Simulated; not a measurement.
Simulated. Plane-wave DFT: an element X is put into a periodic supercell of the crystal below and the atoms relax. X is one of the candidates, and is told by the neutral defect's formation energy over the elements (uncorrected), its moments where the run had spin, and its relaxed neighbours, eight at most.

```
cell
1.0
     3.1828    0.0000    0.0000
    -1.5914    2.7564    0.0000
     0.0000    0.0000    5.1852
Ga N
2 2
Direct
  0.6667 0.3333 0.4992
  0.3333 0.6667 0.9992
  0.6667 0.3333 0.8758
  0.3333 0.6667 0.3758
```

- host atoms in supercell: 36
- functional: PBEsol
- wave cutoff: 420 eV
- k mesh: 2, 2, 2
- k shift: 0.5, 0.5, 0.5 mesh steps
- gaussian smearing: 0.02 eV
- start displacement: 0 angstrom
- electrons started on: no chosen atoms
- candidate elements: Y, La, Eu, Gd, Yb, Lu
- found formation energy: -1.172 eV
- found largest move from host sites: 0.178 angstrom

| supercell vector | supercell times a (host cell vectors) | supercell times b (host cell vectors) | supercell times c (host cell vectors) |
| --- | --- | --- | --- |
| A | 2 | 1 | -1 |
| B | -1 | -2 | -1 |
| C | -1 | 1 | -1 |

```csv
change element,change kind,change place a (host cell vectors),change place b (host cell vectors),change place c (host cell vectors)
X,on Ga,-0.3333,-0.6667,-0.5008
```

```json
{"found neighbour element": "N", "found neighbour distance (angstrom)": "2.114"}
{"found neighbour element": "N", "found neighbour distance (angstrom)": "2.114"}
{"found neighbour element": "N", "found neighbour distance (angstrom)": "2.114"}
{"found neighbour element": "N", "found neighbour distance (angstrom)": "2.134"}
```

Which element is X?

Lu.

Caveats: the atoms kept the symmetry of the start, so a distorted state could lie lower; the supercell is small.

Cost: 4 timed runs behind this (inputs of 4 to 36 atoms) needed 1.6 to 24 s of wall time each, on 8 threads of Arm Neoverse V2. Of these: PBEsol cell relaxation (4 atoms), 2.7 s; PBEsol single point (36 atoms), 5.1 s; PBEsol relaxation (36 atoms), 24 s. Launch command: `dft run input.yaml --threads 8 --pin off --max-ram 16384MiB --backend cpu --events-out ev --progress --plain --runs-dir out`. Each time covers all that its run computed. The machines were shared, so the times are rough. The program was a development build.
